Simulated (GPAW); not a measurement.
The system is Br.

```xyz
4
Lattice="3.3632 -2.3226 0.0000 3.3632 2.3226 0.0000 0.0000 0.0000 8.7023" Properties=species:S:1:pos:R:3 pbc="T T T"
Br    3.3632    0.6266    3.3948
Br    3.3632   -0.6266    5.3075
Br    3.3632    1.6959    7.7459
Br    3.3632   -1.6959    0.9564
```

- Program: GPAW 26.7.0
- Task: relaxation of cell and atoms
- Functional: SOGGA
- Potentials or basis: PAW data sets generated in the run's folder for this functional
- Cutoff: 600 eV
- Basis: pw
- k mesh: 5 × 5 × 3
- Occupations: fermi-dirac, width 0.05 eV
- Spin: no spin polarisation

At the start: pressure 0.3 GPa; volume 33.99 Å³/atom.

Task: Where does the relaxation end?

Result: Over 19 steps the energy falls by 70.4 meV/atom and the volume is 30.36 Å³/atom (-10.7 %); space group Cmce (No. 64, to 0.05 Å).

The path:
| step | energy change (eV) | largest force (eV/Å) | pressure (GPa) | volume (Å³) |
| --- | --- | --- | --- | --- |
| 1 | 0.0000 | 0.8899 | 0.26 | 135.95 |
| 2 | -0.0370 | 0.5459 | -0.45 | 136.03 |
| 3 | -0.0680 | 0.1434 | -1.38 | 135.70 |
| 4 | -0.0804 | 0.1002 | -1.69 | 135.00 |
| 5 | -0.1119 | 0.2775 | -2.12 | 132.34 |
| 6 | -0.1511 | 0.4632 | -2.02 | 127.25 |
| 7 | -0.1733 | 0.4569 | -1.48 | 124.65 |
| 8 | -0.2090 | 0.2234 | -0.25 | 122.02 |
| 9 | -0.2145 | 0.1657 | 0.13 | 122.05 |
| 10 | -0.2166 | 0.1630 | 0.13 | 121.92 |
| 11 | -0.2634 | 0.0665 | 0.41 | 117.13 |
| 12 | -0.2644 | 0.0310 | 0.13 | 117.78 |
| 13 | -0.2647 | 0.0395 | 0.12 | 117.70 |
| 14 | -0.2660 | 0.0653 | 0.08 | 117.60 |
| 15 | -0.2685 | 0.0979 | 0.03 | 117.77 |
| 16 | -0.2728 | 0.1245 | -0.06 | 118.57 |
| 17 | -0.2774 | 0.1120 | -0.12 | 119.86 |
| 18 | -0.2808 | 0.0508 | -0.07 | 121.02 |
| 19 | -0.2815 | 0.0015 | 0.01 | 121.45 |

Final structure:
```
CELL_PARAMETERS angstrom
3.55376 -1.99915 -0.00002
3.55376 1.99915 0.00002
0.00000 0.00009 8.54764
ATOMIC_POSITIONS crystal
Br 0.34449 0.65551 0.37934
Br 0.65551 0.34449 0.62066
Br 0.15549 0.84451 0.87934
Br 0.84451 0.15549 0.12066
```

Caveat: the real-space grid changes only in steps as the cell moves; the volume moved by -11 % from the deposited cell, more than functionals usually miss.

Time and hardware: the SOGGA cell relaxation behind this (4 atoms in its input) took 15 min (wall time) on one thread of Arm Neoverse V1. The host was shared, so the time is rough.
